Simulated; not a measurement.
**TlSe: the cell at several levels of theory**

Aim: relax the published phase of TlSe (I4/mcm) with PBE-D3(BJ) and r2SCAN+rVV10 and see how far the functionals disagree on the cell.

Program: an electronic-structure code. PAW datasets, plane waves, zero pressure. No spin polarisation and no zero-point or thermal motion.

**The experiment to reproduce.**

From a printed reference work, data compilation, for a bulk crystal of TlSe: lattice constant a 8.02 Å.

How close the calculation comes is told below.

**1. The cell**

Space group I4/mcm (No. 140), tetragonal; conventional cell a = 8.020 Å, c = 6.971 Å, 28.02 Å³ an atom. Near Tl stand 8 Se at 3.43 Å and 2 Tl at 3.49 Å; near Tl stand 4 Se at 2.67 Å; near Se stand 6 Tl at 2.67–3.43 Å.

Structure file:

```cif
data_structure
_symmetry_space_group_name_H-M 'I4/mcm'
_symmetry_Int_Tables_number 140
_cell_length_a 8.0200
_cell_length_b 8.0200
_cell_length_c 6.9710
_cell_angle_alpha 90.000
_cell_angle_beta 90.000
_cell_angle_gamma 90.000
_cell_volume 448.38
loop_
_atom_site_label
_atom_site_type_symbol
_atom_site_symmetry_multiplicity
_atom_site_Wyckoff_symbol
_atom_site_fract_x
_atom_site_fract_y
_atom_site_fract_z
_atom_site_occupancy
Tl1 Tl 4 a 0.00000 0.00000 0.25000 1
Tl2 Tl 4 b 0.00000 0.50000 0.25000 1
Se1 Se 8 h 0.17840 0.67840 0.00000 1
```

**2. PBE-D3(BJ): cell and atoms**

Input file input.yaml:

```yaml
crystal:
  lattice:
    - [-4.01, 4.01, 3.4855]
    - [4.01, -4.01, 3.4855]
    - [4.01, 4.01, -3.4855]
  atoms:
    - { symbol: Tl, position: [0.25, 0.25, 0.0] }
    - { symbol: Tl, position: [0.75, 0.75, 0.0] }
    - { symbol: Tl, position: [0.75, 0.25, 0.5] }
    - { symbol: Tl, position: [0.25, 0.75, 0.5] }
    - { symbol: Se, position: [0.6784, 0.1784, 0.8568] }
    - { symbol: Se, position: [0.1784, 0.3216, 0.5] }
    - { symbol: Se, position: [0.3216, 0.8216, 0.1432] }
    - { symbol: Se, position: [0.8216, 0.6784, 0.5] }
kpoints:
  mp_grid: { grid: [4, 4, 4] }
hamiltonian:
  xc: pbe
  dispersion: d3bj
scf:
  occupations: { method: fermi_dirac, width: 0.02 }
relax:
  f_tol: 0.005
  cell: {}
```

On the command line:

```console
$ dft run input.yaml --threads 2 --pin off --max-ram 29491MiB --backend cpu --events-out ev --progress --plain --runs-dir out
```

The program printed, cut to the lines that bear on the results:

```text
[...]
Pseudopotentials: kind: paw
Pseudopotential: Tl, paw, valence charge 13, recommended cutoff 420 eV (normal), Tl.paw
Pseudopotential: Se, paw, valence charge 16, recommended cutoff 420 eV (normal), Se.paw
Functional definition: PBE
[...]
Crystal: 8 atoms, lattice volume = 224.189 Å³
Basis set: ecut = 420 eV, 4351 PW (Γ), exchange–correlation on 90×90×90 points (8 copies of the dense FFT grid, shifted against one another)
Bands: 70, of which v1, the nominal top of the filled ones, is band 58 counted from 1 (57 counted from 0)
Symmetry: 16 space group operations
Space group: I4/mcm (ITA 140), of the structure as read, at distance tolerance 6.1e-5 Å
k-points: 13 of 64
[...]
SCF iter   1: F=—  HF=-67657.603989 eV  |F-HF|=—  |Δ(HF+E_count)|=         —  Δρ=7.24e-4  dr2=7.54e-4  ethr=1.77e-3  ⟨swp⟩=6.0  Hψ=3534  notcnv=0  defer=1
[...]
relax step   1: F+E_penalty+E_count = -67657.60480963 eV  Δ(F+E_penalty+E_count) = +0.000e0 eV  max|allowed force component| = 2.921e-1 eV/Å  Δτ_max = 0.0000 Å  P = +1.344 GPa  Ω = 224.189 Å³  (6 SCF iters, dr2 threshold 1.00e-7 eV, accepted)
[...]
relax step   4: F+E_penalty+E_count = -67657.65279007 eV  Δ(F+E_penalty+E_count) = -1.808e-4 eV  max|allowed force component| = 1.740e-3 eV/Å  Δτ_max = 0.0029 Å  P = +0.007 GPa  Ω = 226.128 Å³  energy of the carried Pulay correction = -4.048e-4 eV  (6 SCF iters, dr2 threshold 2.32e-8 eV, accepted)
[...]
  atom   3  Tl    -0.00000000    -0.00000000     0.00000000
  atom   4  Tl     0.00000000     0.00000000     0.00000000
  atom   5  Se     0.00171724     0.00171724     0.00000000
  atom   6  Se    -0.00171724     0.00171724     0.00000000
  atom   7  Se    -0.00171724    -0.00171724     0.00000000
  atom   8  Se     0.00171724    -0.00171724     0.00000000
[...]
--- Stress (GPa, compression-positive) ---
        0.005630      -0.000000       0.000000
       -0.000000       0.005630       0.000000
        0.000000       0.000000       0.007481
  P = ⅓ Tr σ = 0.0062 GPa (0.062 kbar)
--- Relaxed structure (4 steps of the walk, 4 accepted, 1 SCFs on fresh bases) ---
  F+E_penalty+E_count = -67657.65315506 eV   max|allowed force component| = 1.717e-3 eV/Å   (the final SCF, on the basis selected at the relaxed cell)
  cell:  # Å, volume = 226.1279 Å³
    - [-4.0090991030537095, 4.0090991030537095, 3.5172282218342077]
    - [4.0090991030537095, -4.0090991030537095, 3.5172282218342077]
    - [4.0090991030537095, 4.0090991030537095, -3.5172282218342077]
  atoms:
    - { symbol: Tl, position: [0.24999999999999997, 0.24999999999999997, 1.6222476396291835e-19] }
    - { symbol: Tl, position: [0.75, 0.75, 1.6222476396291833e-19] }
    - { symbol: Tl, position: [0.75, 0.24999999999999997, 0.5] }
    - { symbol: Tl, position: [0.24999999999999997, 0.75, 0.5] }
    - { symbol: Se, position: [0.6825377900792876, 0.1825377900792875, 0.8650755801585751] }
    - { symbol: Se, position: [0.1825377900792875, 0.3174622099207126, 0.5000000000000001] }
    - { symbol: Se, position: [0.31746220992071245, 0.8174622099207125, 0.13492441984142511] }
    - { symbol: Se, position: [0.8174622099207126, 0.6825377900792874, 0.5000000000000001] }
```

It took 21 s on 2 threads of AMD EPYC 7R13 (Zen 3), shared host; peak memory 0.76 GiB.

Step by step:

```
step  energy change (meV/atom)  largest force (eV/Å)  pressure (GPa)  volume (Å³/atom)
   1                       0.0                0.2921            1.34            28.024
   2                      -4.4                0.1357           -0.59            28.377
   3                      -6.0                0.0150           -0.07            28.285
   4                      -6.0                0.0017            0.01            28.266
   5                      -6.0                0.0017            0.01            28.266
```

The table lists every geometry solved, with passes on a fresh basis, whose energies don't compare exactly with the rows above.

|  | before | after | change |
| --- | --- | --- | --- |
| a (Å) | 8.020 | 8.018 | -0.02 % |
| c (Å) | 6.971 | 7.034 | +0.91 % |
| volume (Å³/atom) | 28.024 | 28.266 | +0.86 % |
| shortest distance (Å) | 2.670 | 2.716 | +1.71 % |
| space group | I4/mcm | I4/mcm | same |

**3. Relaxation with r2SCAN+rVV10**

It starts from the cell of step 2.

Input file input.yaml:

```yaml
crystal:
  lattice:
    - [-4.0090991031, 4.0090991031, 3.5172282218]
    - [4.0090991031, -4.0090991031, 3.5172282218]
    - [4.0090991031, 4.0090991031, -3.5172282218]
  atoms:
    - { symbol: Tl, position: [0.25, 0.25, 0.0] }
    - { symbol: Tl, position: [0.75, 0.75, 0.0] }
    - { symbol: Tl, position: [0.75, 0.25, 0.5] }
    - { symbol: Tl, position: [0.25, 0.75, 0.5] }
    - { symbol: Se, position: [0.6825377901, 0.1825377901, 0.8650755802] }
    - { symbol: Se, position: [0.1825377901, 0.3174622099, 0.5] }
    - { symbol: Se, position: [0.3174622099, 0.8174622099, 0.1349244198] }
    - { symbol: Se, position: [0.8174622099, 0.6825377901, 0.5] }
kpoints:
  mp_grid: { grid: [4, 4, 4] }
hamiltonian:
  xc: r2scan
  dispersion: rvv10
scf:
  occupations: { method: fermi_dirac, width: 0.02 }
relax:
  f_tol: 0.005
  cell: {}
```

On the command line:

```console
$ dft run input.yaml --threads 2 --pin off --max-ram 29491MiB --backend cpu --events-out ev --progress --plain --runs-dir out
```

The program printed, cut to the lines that bear on the results:

```text
[...]
[... 1 set-up line as earlier in the session ...]
Pseudopotential: Tl, paw, valence charge 13, recommended cutoff 500 eV (meta_gga), Tl.paw
Pseudopotential: Se, paw, valence charge 16, recommended cutoff 500 eV (meta_gga), Se.paw
Functional definition: r2SCAN+rVV10
[...]
Crystal: 8 atoms, lattice volume = 226.128 Å³
Basis set: ecut = 500 eV, 5753 PW (Γ), exchange–correlation on 240×240×240 points (64 copies of the dense FFT grid, shifted against one another)
Bands: 70, of which v1, the nominal top of the filled ones, is band 58 counted from 1 (57 counted from 0)
[... 2 set-up lines as earlier in the session ...]
k-points: 13 of 64
[...]
rVV10 density: all electrons in the spheres
[...]
  F+E_penalty+E_count = -67731.63512980 eV   max|allowed force component| = 3.742e-3 eV/Å   (the final SCF, on the basis selected at the relaxed cell)
  cell:  # Å, volume = 226.1626 Å³
    - [-4.011186274558503, 4.011186274558503, 3.5141077406387167]
    - [4.011186274558503, -4.011186274558503, 3.5141077406387167]
    - [4.011186274558503, 4.011186274558503, -3.5141077406387167]
  atoms:
    - { symbol: Tl, position: [0.25, 0.25, -2.9747889963904137e-19] }
    - { symbol: Tl, position: [0.7500000000000001, 0.7500000000000001, -2.9747889963904137e-19] }
    - { symbol: Tl, position: [0.7500000000000001, 0.24999999999999994, 0.5] }
    - { symbol: Tl, position: [0.24999999999999994, 0.7500000000000001, 0.5] }
    - { symbol: Se, position: [0.6801827925740951, 0.18018279257409492, 0.8603655851481898] }
    - { symbol: Se, position: [0.18018279257409492, 0.319817207425905, 0.49999999999999994] }
    - { symbol: Se, position: [0.3198172074259051, 0.8198172074259049, 0.1396344148518101] }
    - { symbol: Se, position: [0.8198172074259049, 0.680182792574095, 0.49999999999999994] }
```

It took 71 s on 2 threads of AMD EPYC 7R13 (Zen 3), shared host; peak memory 1.8 GiB.

The steps:

```
step  energy change (meV/atom)  largest force (eV/Å)  pressure (GPa)  volume (Å³/atom)
   1                       0.0                0.1400           -0.48            28.266
   2                      -0.8                0.0906            0.32            28.264
   3                      -1.4                0.0036            0.00            28.270
   4                      -1.4                0.0037            0.00            28.270
```

The table lists every geometry solved, with passes on a fresh basis, whose energies don't compare exactly with the rows above.

```
                       before   after   change
                a (Å)   8.018   8.022  +0.05 %
                c (Å)   7.034   7.028  -0.09 %
     volume (Å³/atom)  28.266  28.270  +0.02 %
shortest distance (Å)   2.716   2.696  -0.75 %
          space group  I4/mcm  I4/mcm     same
```

**4. The cells side by side**

| level | a (Å) | c (Å) | volume (Å³/atom) | space group | SCF geometries |
| --- | --- | --- | --- | --- | --- |
| PBE-D3(BJ) | 8.018 | 7.034 | 28.266 | I4/mcm | 5 |
| r2SCAN+rVV10 | 8.022 | 7.028 | 28.270 | I4/mcm | 4 |

In words: From the start to the first minimum the volume moved by +0.9 %. The volume runs from PBE-D3(BJ) (least) to r2SCAN+rVV10 (most), a spread of 0.0 %, or 0.0 % in length if all axes shared it alike. A measured a is 8.02 Å (a printed reference work, data compilation); the misses are PBE-D3(BJ) -0.0 %, r2SCAN+rVV10 +0.0 %. The calculation is for a static lattice, without the thermal expansion and zero-point motion that a deposited cell holds.
